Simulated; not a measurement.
# SiRh (Pnma): equation of state with a fit from a Python script

Where is the equilibrium volume of SiRh (Pnma), and how stiff is it? The task is an equation of state with a fit, for SiRh (Pnma).

Program: an electronic-structure code through its Python package. Level of theory: DFT PBEsol+D3(BJ) with three-body term, plane waves, PAW. These are calculated values, not measurements.

## (1) The system

It takes space group Pnma (No. 62, orthorhombic). Conventional cell: a = 5.549 Å, b = 3.088 Å, c = 6.388 Å, α = 90.00°, β = 90.00°, γ = 90.00°. Around Si (site symmetry m) lie 6 Rh at 2.41 to 2.51 Å and 2 Si at 2.66 Å. Rh (site symmetry m) is surrounded by 6 Si at 2.41 to 2.51 Å.

The script holds or builds the structure itself.

## (2) The code

Contents of sirh.py:

```python
import dft as az
from ase.eos import EquationOfState
from ase.units import GPa
import numpy as np

vectors0 = np.array([
    [5.54852767, 0.0, 0.0],
    [0.0, 3.08801144, 0.0],
    [0.0, 0.0, 6.38820398],
])
sites = [
    ('Si', [0.18388494, 0.25, 0.44357005]),
    ('Si', [0.81611506, 0.75, 0.55642995]),
    ('Si', [0.68388494, 0.25, 0.05642995]),
    ('Si', [0.31611506, 0.75, 0.94357005]),
    ('Rh', [0.00210364, 0.25, 0.79724905]),
    ('Rh', [0.99789636, 0.75, 0.20275095]),
    ('Rh', [0.50210364, 0.25, 0.70275095]),
    ('Rh', [0.49789636, 0.75, 0.29724905]),
]


def on_lattice(cell):
    crystal = az.Crystal(lattice=az.Lattice.of(cell))
    for symbol, position in sites:
        crystal = crystal.atom(symbol, position)
    return crystal


def main() -> None:
    volumes, energies, pressures = [], [], []
    for scale in np.linspace(0.95, 1.07, 5):
        cell = vectors0 * scale ** (1 / 3)
        calc = (
            on_lattice(cell).calculation()
            .functional('pbesol', dispersion='d3bjatm')
            .basis(12 * az.Ha)
            .occupations('Marzari-Vanderbilt', width=0.05)
            .scf(tolerance=1e-07, self_checks='low')
            .kpoints(5, 9, 4)
            .stress()
        )
        report = calc.run(threads=1, pin='off').report
        volumes.append(abs(np.linalg.det(cell)) / len(sites))
        energies.append(report['free_energy_ev'] / len(sites))
        pressures.append(np.trace(report['stress_gpa']) / 3)
        print(f'V = {volumes[-1]:8.4f} A^3/atom  F = {energies[-1]:.5f} eV/atom  P = {pressures[-1]:8.3f} GPa')

    eos = EquationOfState(volumes, energies, eos='murnaghan')
    v0, e0, bulk = eos.fit()
    print(f'V0 = {v0:.4f} A^3/atom, E0 = {e0:.5f} eV/atom, B = {bulk / GPa:.1f} GPa')
    eos.plot('eos.png')


if __name__ == '__main__':
    main()
```

## (3) Running it

Started as:

```sh
python sirh.py
```

Log:

```text
DeckWarning: basis.ecutwfc = 326.536634951856 eV is below the records' recommended 420 eV, and the density's cutoff is lower with it unless basis.ecutrho_ratio is high enough to keep the records' density cutoff: compare with a run at a higher cutoff
DeckWarning: output.stress: scf.convergence.dr2_threshold = 1e-7 eV (the SCF's general default) is looser than the 8e-10 eV advised for a printed stress (1e-10 eV for each atom of the cell: 8). What an SCF threshold leaves in a stress goes as its square root, [...]
V =  12.9978 A^3/atom  F = -3481.42416 eV/atom  P =    4.964 GPa
V =  13.4082 A^3/atom  F = -3481.42689 eV/atom  P =   -2.769 GPa
V =  13.8187 A^3/atom  F = -3481.41098 eV/atom  P =   -9.260 GPa
V =  14.2291 A^3/atom  F = -3481.38018 eV/atom  P =  -14.690 GPa
V =  14.6396 A^3/atom  F = -3481.33651 eV/atom  P =  -19.228 GPa
V0 = 13.2542 A^3/atom, E0 = -3481.42819 eV/atom, B = 248.9 GPa
```

(Warnings from the package without file and line, shortened.)

It took 41 s on 1 thread of Arm Neoverse V2, shared host; peak memory 0.49 GiB.

## (4) What each run gave

From the records of these 5 runs:

```tsv
run	volume (Å³/atom)	energy from run 2 (meV/atom)	pressure (GPa)	SCF cycles	CPU time (s)
1	12.998	2.73	4.96	6	7.3
2	13.408	0.00	-2.77	6	7.3
3	13.819	15.92	-9.26	6	7.7
4	14.229	46.71	-14.69	6	7.8
5	14.640	90.39	-19.23	7	9.1
```

Energies are free energies F = E - TS of the smeared occupations. 

## (5) Summary of results

| quantity | value |
| --- | --- |
| runs compared | 5 |
| range of energy | 90.39 meV/atom |
| lowest point, volume (Å³/atom) | 13.408 |

In words: Runs 1, 2, 3, 4, 5: each has a cutoff under the recommended one, so what rests on them isn't a property of the system. A third-order Birch-Murnaghan fit through the 5 points (the script's own form differs a little) has its minimum at 13.25 Å³ an atom, 3.1 % below the typed cell, with a bulk modulus of 248 GPa. From that minimum the energy rises by 4.0 meV an atom on the compressed side and 91.7 meV on the expanded side. The window is off centre, so dB/dP is rough. Caveats:
- The cutoff lies under the one recommended for these potentials.
- Shape and fractional positions are held along the curve, so the bulk modulus is an upper value where they are free to relax.
- Under the recommended cutoff a pressure can be off by several GPa, even in sign.
- Pressure is positive in compression.
- The structure comes from a database of computed cells and needn't be a stable or known phase.
